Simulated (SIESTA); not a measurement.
The system is TiPd.

```
CELL_PARAMETERS angstrom
3.18000 0.00000 0.00000
0.00000 3.18000 0.00000
0.00000 0.00000 3.18000
ATOMIC_POSITIONS crystal
Pd 0.00000 0.00000 0.00000
Ti 0.50000 0.50000 0.50000
```

Base run:

| Quantity | Value |
| --- | --- |
| Program | SIESTA 5.4.2 |
| Functional | PBEsol |
| Potentials or basis | PseudoDojo 0.4 standard (PBEsol files) |
| Basis | DZP (energy shift 0.003 Ry; two zetas on semicore shells) |
| Grid cutoff | 800 Ry |
| Energy shift | 0.003 Ry |
| k mesh | 8 × 8 × 8 |
| Occupations | fermi-dirac, width 0.05 eV |
| Spin | no spin polarisation |

Its results: band gap on the k mesh none (metal or under the smearing width); pressure -6.8 GPa.

**Question.** The run is repeated on the same cell with these changes: functional from PBEsol to LDA; potentials or basis from PseudoDojo 0.4 standard (PBEsol files) to PseudoDojo 0.4 standard (LDA files). What comes out?

**Answer.** Band gap on the k mesh none (metal or under the smearing width); pressure -11.4 GPa.

Caveats: the basis of atomic orbitals isn't converged, which shifts pressures, moduli and gaps.

Wall-clock times with 2 atoms in the input: LDA single point, 88 s; PBEsol single point, 94 s. They ran on one thread of Intel Xeon Platinum 8488C (Sapphire Rapids). Launch command of the longer: `siesta TiPd.fdf > TiPd.out 2>&1`. Each time covers all that its run computed. The hosts were shared with other jobs, which can slow a run.
